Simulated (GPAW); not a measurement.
# HgTe (Coloradoite) (F-43m) in GPAW: settings compared, part 2 of 2

GPAW 26.7.0. The steps go on from the part before.

### Step 3. Band structure, PBE

run.py reads:

```python
import spglib
from ase import Atoms
from ase.dft.bandgap import bandgap
from ase.io import read, write
from ase.units import GPa
from gpaw import GPAW, PW

atoms = read('HgTe.cif')
cell, positions, numbers = spglib.find_primitive(
    (atoms.cell[:], atoms.get_scaled_positions(), atoms.numbers), symprec=1e-4)
atoms = Atoms(numbers, cell=cell, scaled_positions=positions, pbc=True)

calc = GPAW(mode=PW(600),
            xc='PBE',
            kpts={'size': (6, 6, 6), 'gamma': True},
            occupations={'name': 'fermi-dirac', 'width': 0.05},
            setups={'Te': '16'},
            nbands=-9,
            convergence={'density': 1e-05, 'energy': 1e-05},
            maxiter=150,
            txt='gpaw.txt')
atoms.calc = calc
energy = atoms.get_potential_energy()
forces = atoms.get_forces()
stress = atoms.get_stress()
calc.write('gs.gpw')
write('result.traj', atoms)
print(f'Energy: {energy:.6f} eV')
print('Forces (eV/A):')
print(forces.round(4))
print('Stress (GPa):', (stress / GPa).round(3))
print('Fermi level:', round(calc.get_fermi_level(), 4), 'eV')
print(f'Gap: {bandgap(calc)[0]:.4f} eV, direct: {bandgap(calc, direct=True)[0]:.4f} eV')

path = atoms.cell.bandpath('GXWKGLUWLK,UX', npoints=100, eps=1e-4)
bs_calc = calc.fixed_density(kpts=path, symmetry='off', nbands=-21,
                             convergence={'bands': 'CBM+6.0', 'eigenstates': 1e-6}, txt='bands.txt')
bs = bs_calc.band_structure()
bs.write('bs.json')
print(f'Gap on the path: {bandgap(bs_calc)[0]:.4f} eV')
```

HgTe.cif reads:

```cif
data_HgTe
_cell_length_a 6.42900000
_cell_length_b 6.42900000
_cell_length_c 6.42900000
_cell_angle_alpha 90.00000000
_cell_angle_beta 90.00000000
_cell_angle_gamma 90.00000000
_space_group_name_H-M_alt 'F-43m'
_space_group_name_Hall 'F -4 2 3'
_space_group_IT_number 216
loop_
_space_group_symop_operation_xyz
'x,y,z'
'y,-x,-z'
'-x,-y,z'
'-y,x,-z'
'x,-y,-z'
'y,x,z'
'-x,y,-z'
'-y,-x,z'
'z,x,y'
'-z,y,-x'
'z,-x,-y'
'-z,-y,x'
'-z,x,-y'
'z,y,x'
'-z,-x,y'
'z,-y,-x'
'y,z,x'
'-x,-z,y'
'-y,z,-x'
'x,-z,-y'
'-y,-z,x'
'x,z,y'
'y,-z,-x'
'-x,z,-y'
'x,y+1/2,z+1/2'
'y,-x+1/2,-z+1/2'
'-x,-y+1/2,z+1/2'
'-y,x+1/2,-z+1/2'
'x,-y+1/2,-z+1/2'
'y,x+1/2,z+1/2'
'-x,y+1/2,-z+1/2'
'-y,-x+1/2,z+1/2'
'z,x+1/2,y+1/2'
'-z,y+1/2,-x+1/2'
'z,-x+1/2,-y+1/2'
'-z,-y+1/2,x+1/2'
'-z,x+1/2,-y+1/2'
'z,y+1/2,x+1/2'
'-z,-x+1/2,y+1/2'
'z,-y+1/2,-x+1/2'
'y,z+1/2,x+1/2'
'-x,-z+1/2,y+1/2'
'-y,z+1/2,-x+1/2'
'x,-z+1/2,-y+1/2'
'-y,-z+1/2,x+1/2'
'x,z+1/2,y+1/2'
'y,-z+1/2,-x+1/2'
'-x,z+1/2,-y+1/2'
'x+1/2,y,z+1/2'
'y+1/2,-x,-z+1/2'
'-x+1/2,-y,z+1/2'
'-y+1/2,x,-z+1/2'
'x+1/2,-y,-z+1/2'
'y+1/2,x,z+1/2'
'-x+1/2,y,-z+1/2'
'-y+1/2,-x,z+1/2'
'z+1/2,x,y+1/2'
'-z+1/2,y,-x+1/2'
'z+1/2,-x,-y+1/2'
'-z+1/2,-y,x+1/2'
'-z+1/2,x,-y+1/2'
'z+1/2,y,x+1/2'
'-z+1/2,-x,y+1/2'
'z+1/2,-y,-x+1/2'
'y+1/2,z,x+1/2'
'-x+1/2,-z,y+1/2'
'-y+1/2,z,-x+1/2'
'x+1/2,-z,-y+1/2'
'-y+1/2,-z,x+1/2'
'x+1/2,z,y+1/2'
'y+1/2,-z,-x+1/2'
'-x+1/2,z,-y+1/2'
'x+1/2,y+1/2,z'
'y+1/2,-x+1/2,-z'
'-x+1/2,-y+1/2,z'
'-y+1/2,x+1/2,-z'
'x+1/2,-y+1/2,-z'
'y+1/2,x+1/2,z'
'-x+1/2,y+1/2,-z'
'-y+1/2,-x+1/2,z'
'z+1/2,x+1/2,y'
'-z+1/2,y+1/2,-x'
'z+1/2,-x+1/2,-y'
'-z+1/2,-y+1/2,x'
'-z+1/2,x+1/2,-y'
'z+1/2,y+1/2,x'
'-z+1/2,-x+1/2,y'
'z+1/2,-y+1/2,-x'
'y+1/2,z+1/2,x'
'-x+1/2,-z+1/2,y'
'-y+1/2,z+1/2,-x'
'x+1/2,-z+1/2,-y'
'-y+1/2,-z+1/2,x'
'x+1/2,z+1/2,y'
'y+1/2,-z+1/2,-x'
'-x+1/2,z+1/2,-y'
loop_
_atom_site_label
_atom_site_type_symbol
_atom_site_symmetry_multiplicity
_atom_site_Wyckoff_symbol
_atom_site_fract_x
_atom_site_fract_y
_atom_site_fract_z
_atom_site_occupancy
Hg1 Hg 4 a 0.0000000000 0.0000000000 0.0000000000 1
Te1 Te 4 c 0.2500000000 0.2500000000 0.2500000000 1
```

Potentials or basis: GPAW PAW data sets (gpaw-data 1.2.1), other valence, pw.

Run with:

```console
> OMP_NUM_THREADS=1 python run.py
```

The run converged. Its results:

- Free energy: -4.3584 eV
- Pressure: 3.8 GPa
- Band gap along the path: none (metal or under the smearing width)

Levels at the corners of the path, in eV from the Fermi level:
| point | band 13 | band 14 | band 15 | band 16 | band 17 | band 18 | band 19 | band 20 | band 21 |
| --- | --- | --- | --- | --- | --- | --- | --- | --- | --- |
| Γ | -7.08 | -7.08 | -0.58 | -0.04 | -0.04 | -0.04 | 4.02 | 4.02 | 4.02 |
| X | -7.00 | -6.58 | -5.51 | -2.37 | -2.37 | 1.85 | 2.34 | 8.23 | 8.88 |
| W | -7.10 | -6.40 | -5.59 | -2.79 | -2.66 | 3.15 | 4.49 | 5.23 | 5.97 |
| K | -7.04 | -6.48 | -5.53 | -3.04 | -1.98 | 2.20 | 3.93 | 6.92 | 7.04 |
| Γ | -7.08 | -7.08 | -0.58 | -0.04 | -0.04 | -0.04 | 4.02 | 4.02 | 4.02 |
| L | -7.05 | -6.73 | -5.58 | -1.06 | -1.06 | 0.72 | 4.84 | 4.84 | 6.84 |
| U | -7.04 | -6.48 | -5.53 | -3.04 | -1.98 | 2.20 | 3.93 | 6.92 | 7.04 |
| W | -7.10 | -6.40 | -5.59 | -2.79 | -2.66 | 3.15 | 4.49 | 5.23 | 5.97 |
| L | -7.05 | -6.73 | -5.58 | -1.06 | -1.06 | 0.72 | 4.84 | 4.84 | 6.84 |
| K | -7.04 | -6.48 | -5.53 | -3.04 | -1.98 | 2.20 | 3.93 | 6.92 | 7.04 |
| U | -7.04 | -6.48 | -5.53 | -3.04 | -1.98 | 2.20 | 3.93 | 6.92 | 7.04 |
| X | -7.00 | -6.58 | -5.51 | -2.37 | -2.37 | 1.85 | 2.34 | 8.23 | 8.88 |

Caveat: spin-orbit coupling is left out, which moves the levels of the heavy elements.

### Step 4. Equation of state, SCAN+D4

run.py reads:

```python
from ase.calculators.mixing import SumCalculator
from ase.eos import EquationOfState
from ase.io import Trajectory, read
from ase.units import GPa
from dftd4.ase import DFTD4
from gpaw import GPAW, PW

atoms = read('POSCAR')

traj = Trajectory('eos.traj', 'w')
volumes, energies = [], []
for x in [0.94, 0.96, 0.98, 1.0, 1.02, 1.04, 1.06]:
    a = atoms.copy()
    a.set_cell(atoms.cell * x**(1 / 3), scale_atoms=True)
    calc = GPAW(mode=PW(600),
                xc='MGGA_X_SCAN+MGGA_C_SCAN',
                kpts={'size': (6, 6, 6), 'gamma': True},
                occupations={'name': 'fermi-dirac', 'width': 0.05},
                nbands=18,
                convergence={'density': 1e-05, 'energy': 1e-05},
                maxiter=150,
                txt=f'eos-{x:.2f}.txt')
    a.calc = SumCalculator([calc, DFTD4(method='scan')])
    energies.append(a.get_potential_energy())
    volumes.append(a.get_volume())
    p = -a.get_stress()[:3].mean() / GPa
    calc.write(f'eos-{x:.2f}.gpw')
    traj.write(a)
    print(f'{x:.2f} {volumes[-1]:10.4f} A^3 {energies[-1]:14.6f} eV {p:9.3f} GPa', flush=True)

v0, e0, B = EquationOfState(volumes, energies, eos='birchmurnaghan').fit()
print(f'V0 = {v0:.4f} A^3, E0 = {e0:.6f} eV, B0 = {B / GPa:.2f} GPa')
```

POSCAR reads:

```
HgTe
1.0
    0.0000000000      3.2145000000      3.2145000000
    3.2145000000      0.0000000000      3.2145000000
    3.2145000000      3.2145000000      0.0000000000
Hg Te
1 1
Direct
    0.0000000000      0.0000000000      0.0000000000
    0.7500000000      0.7500000000      0.7500000000
```

Potentials or basis: GPAW PAW data sets (gpaw-data 1.2.1), pw.

Run with:

```console
> OMP_NUM_THREADS=1 python run.py
```

Results (log left out):

```
Equilibrium volume : 33.80 Å³/atom (rough: see the caveat)
Bulk modulus       : 42 GPa (rough)
```

Energy against volume, from the lowest point:
```
volume (Å³/atom)  energy (meV/atom)
          31.223              30.31
          31.887              15.91
          32.551               6.49
          33.215               1.32
          33.880               0.00
          34.544               1.99
          35.208               7.07
```

Caveat: the PAW data sets were made with another functional, which shifts forces and pressure a little. Spin-orbit coupling is left out, which matters for the levels of Hg, Te.

### Step 5. The runs side by side

```tsv
task	level	potentials or basis	spin	band path	band points	spin axis theta (degrees)	spin axis phi (degrees)	soc after scf	pressure (GPa)
band structure	RPBE	the program's PAW data sets (release 1.2.1) made for this functional, pw	SOC, no magnetisation	GXWKGLUWLK,UX	60	90	45	second variation	6.3
band structure	PBE	GPAW PAW data sets (gpaw-data 1.2.1), other valence, pw	off	GXWKGLUWLK,UX	100	-	-	-	3.8
equation of state	SCAN+D4	GPAW PAW data sets (gpaw-data 1.2.1), pw	off	-	-	-	-	-	-
```

Alike in all rows: cell as given; k mesh 6 × 6 × 6; cutoff (eV) 600; smearing fermi-dirac 0.05 eV.

Caveats: spin-orbit coupling was added after a scalar SCF, so levels and gaps hold it while energy, forces, pressure and moments don't (some runs); this program's spin-orbit splittings come out too wide for heavy elements (some runs); spin-orbit coupling is left out, which moves the levels of the heavy elements (some runs); the PAW data sets were made with another functional, which shifts forces and pressure a little (some runs).

Total energies depend on the potentials used, so only differences within one code and one set of settings carry meaning.
